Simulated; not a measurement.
# Sb under changes of volume

One of the cells (30.206 Å³/atom); the others are scaled copies at fixed shape and fractional positions:

```xyz
2
Lattice="2.1542 1.2437 3.7580 -2.1542 1.2437 3.7580 0.0000 -2.4875 3.7580" Properties=species:S:1:pos:R:3 pbc="T T T"
Sb    0.0000    0.0000    8.6416
Sb    0.0000    0.0000    2.6324
```

| Property | Result |
| --- | --- |
| Program | unnamed code |
| Functional | r2SCAN |
| Dispersion | D3(BJ)+ATM |
| Potentials or basis | all-electron LAPW, inner shells corrected to Dirac's equation |
| Cutoff | 248 eV (chosen from the basis error) |
| Basis error allowed | 0.0005 eV/atom |
| k mesh | 8 × 8 × 8 |
| Occupations | fixed |
| Spin | no spin polarisation |

```tsv
volume (Å³/atom)	energy over the lowest point (meV/atom)	pressure (GPa)	largest force (eV/Å)
28.393	32.26	5.1	0.319
28.998	16.21	3.5	0.194
29.602	5.89	2.0	0.079
30.206	?	?	?
30.810	0.00	-0.4	0.130
31.414	3.38	-1.4	0.224
32.018	10.37	-2.3	0.312
```

**Question.** What does the run at 30.206 Å³/atom give?

**Answer.** Energy over the lowest point 0.68 meV/atom; pressure 0.8 GPa; largest force 0.029 eV/Å.

Worked out: A Birch-Murnaghan fit of order 3 (a polynomial in V^(-2/3)) to the other rows has its minimum at 30.60 Å³/atom with B0 = V·E''(V) = 57 GPa and B' = 4.8 at fixed shape and positions, which overstates the stiffness. It gives 0.68 meV/atom at 30.206 Å³/atom, against the run's 0.68, and -dE/dV = 0.8 GPa, against 0.8.

Energies are extrapolated to zero smearing.

Caveats: pairwise dispersion overbinds metals, which lowers pressure and volume.

Timing: 6 timed runs behind this (inputs of 2 atoms) needed 9.4 to 11 s of wall time each (median 10 s), on one thread of AMD EPYC 9R45 (Zen 5). Launch command: `dft run input.yaml --threads 1 --pin off --max-ram 2560MiB --backend cpu --events-out ev --progress --plain --runs-dir out`. The hosts were shared, and the program was a development build.
